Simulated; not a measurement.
Runs of the program on V. Symmetry: Im-3m, No. 229, cubic system. Conventional cell: a = 3.029 Å, b = 3.029 Å, c = 3.029 Å, α = 90.00°, β = 90.00°, γ = 90.00°. Around V (site symmetry m-3m) lie 8 V at 2.62 Å.

| task | level | spin | fixed moment (μB) | cell | k mesh | target pressure (GPa) | gap on the mesh (eV) | pressure (GPa) | moment (μB) |
| --- | --- | --- | --- | --- | --- | --- | --- | --- | --- |
| relaxation of cell and atoms | PBEsol | collinear, ferromagnetic start | - | relaxed to 2 GPa | 12 × 12 × 12 | 2 | none | 2.0 | 0.00 |
| single point | PBE | collinear, ferromagnetic start | 0.5 | as given | 10 × 10 × 10 | - | - | -4.6 | 0.50 |
| single point | PBE | collinear, ferromagnetic start | 4.0 | as given | 10 × 10 × 10 | - | - | 64.1 | 4.00 |
| relaxation of cell and atoms | PBEsol | collinear, ferromagnetic start | - | relaxed to 5 GPa | 12 × 12 × 12 | 5 | none | 5.0 | 0.00 |
| relaxation of cell and atoms | PBEsol | collinear, ferromagnetic start | - | relaxed | 12 × 12 × 12 | 0 | none | 0.0 | 0.00 |
| relaxation of cell and atoms | PBEsol | collinear, ferromagnetic start | - | relaxed to 20 GPa | 12 × 12 × 12 | 20 | none | 20.0 | 0.00 |
| single point | PBE | collinear, program default start | 0.0 | as given | 10 × 10 × 10 | - | - | (a) | 0.00 |
| relaxation of cell and atoms | PBEsol | collinear, ferromagnetic start | - | relaxed to 10 GPa | 12 × 12 × 12 | 10 | none | 10.0 | 0.00 |

Alike in all rows: potentials or basis built-in PAW; cutoff (eV) 420; smearing fermi-dirac 0.05 eV.

Fill in the values left out.

(a) -4.7.

Caveats: the plane-wave basis is chosen anew once the cell has moved, so the energies of steps on either side of that aren't comparable (some runs); the PAW data sets come from PBE, with cores solved anew for the run's functional, which leaves a small shift of forces and pressure (some runs); the starting moments weren't kept (some runs); the total moment is fixed, so each spin has its own Fermi level (some runs); the thresholds are loose for stress (some runs); the pressure on the cell as given is tens of GPa (some runs).

A gap of «none» marks a metal or a gap under the smearing width.

Wall times: PBE single point (3 runs), 0.45 to 0.77 s each; PBEsol cell relaxation (5 runs), 5.3 to 5.8 s each. They ran on 2 threads of Arm Neoverse V2. Launch command: `dft run input.yaml --threads 2 --pin off --max-ram 5632MiB --backend cpu --events-out ev --progress --plain --runs-dir out`. The times give a sense of scale, and aren't a controlled comparison. The hosts were shared, and the program was a development build.
